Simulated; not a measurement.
**LaS: what relativity and spin–orbit coupling change**

```
CELL_PARAMETERS angstrom
0.00000 2.92100 2.92100
2.92100 0.00000 2.92100
2.92100 2.92100 0.00000
ATOMIC_POSITIONS crystal
La 0.00000 0.00000 0.00000
S 0.50000 0.50000 0.50000
```

Atoms are numbered in the order listed.

The cell is COD entry 9008660, as deposited and not checked against the literature; nothing was relaxed. It is an old determination, and later ones may differ.

One fixed cell is solved with PBE by PAW (frozen-core files) under different relativistic treatments. Pressure is positive in compression.

The runs use a Γ-centred 9×9×9 k mesh, Fermi–Dirac smearing of 0.03 eV, cutoff 420 eV, no spin polarisation.

| setting | P (GPa) | lowest level at Γ above −25 eV, from the valence-band top or, without a gap, the Fermi level (eV) |
| --- | --- | --- |
| scalar-relativistic | 1.71 | ? |
| with spin–orbit coupling | 1.69 | ? |

(1) Give the missing entry: row "with spin–orbit coupling", column "lowest level at Γ above −25 eV, from the valence-band top or, without a gap, the Fermi level (eV)".

(2) Fill in "lowest level at Γ above −25 eV, from the valence-band top or, without a gap, the Fermi level (eV)" for the row "scalar-relativistic".

Answers

(1) -18.26.

(2) -16.54.

Of two timed runs behind this (inputs of 2 atoms), the shorter took 13 s of wall time and the longer 24 s, on one thread of Arm Neoverse V1 (where recorded). Launch command: `dft run input.yaml --threads 1 --pin off --max-ram 2048MiB --backend cpu --events-out ev --progress --plain --runs-dir out`. Some hosts were shared with other jobs. The program was a development build.
